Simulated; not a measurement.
Crystal: Ga.

```xyz
2
Lattice="1.3830 -4.0265 0.0000 1.3830 4.0265 0.0000 -0.1174 0.0000 3.3299" Properties=species:S:1:pos:R:3 pbc="T T T"
Ga    1.2949    2.9716    2.4974
Ga    1.3536   -2.9716    0.8325
```

This isn't the form of Ga at room conditions, which is orthorhombic.

Base run:

| Item | Value |
| --- | --- |
| Program | unnamed code |
| Functional | PBEsol |
| Potentials or basis | all-electron LAPW, scalar-relativistic |
| Cutoff | 256 eV |
| Density cutoff | 1023 eV |
| Basis error allowed | 0.001 eV/atom |
| k mesh | 10 × 10 × 8 |
| Occupations | fermi-dirac, width 0.05 eV |
| Spin | no spin polarisation |

Its results: pressure -1.9 GPa; largest force 0.196 eV/Å.

Question: The run is repeated on the same cell with these changes: functional from PBEsol to r2SCAN. What comes out?

Answer: Pressure -1.4 GPa; largest force 0.215 eV/Å.

Not every run made on this cell is shown here.

Wall time of the runs with 2 atoms in the input: PBEsol band structure, 48 s; r2SCAN band structure, 56 s. They ran on one thread of Arm Neoverse V2. This isn't a like-for-like benchmark. The hosts were shared with other jobs. The program was a development build.
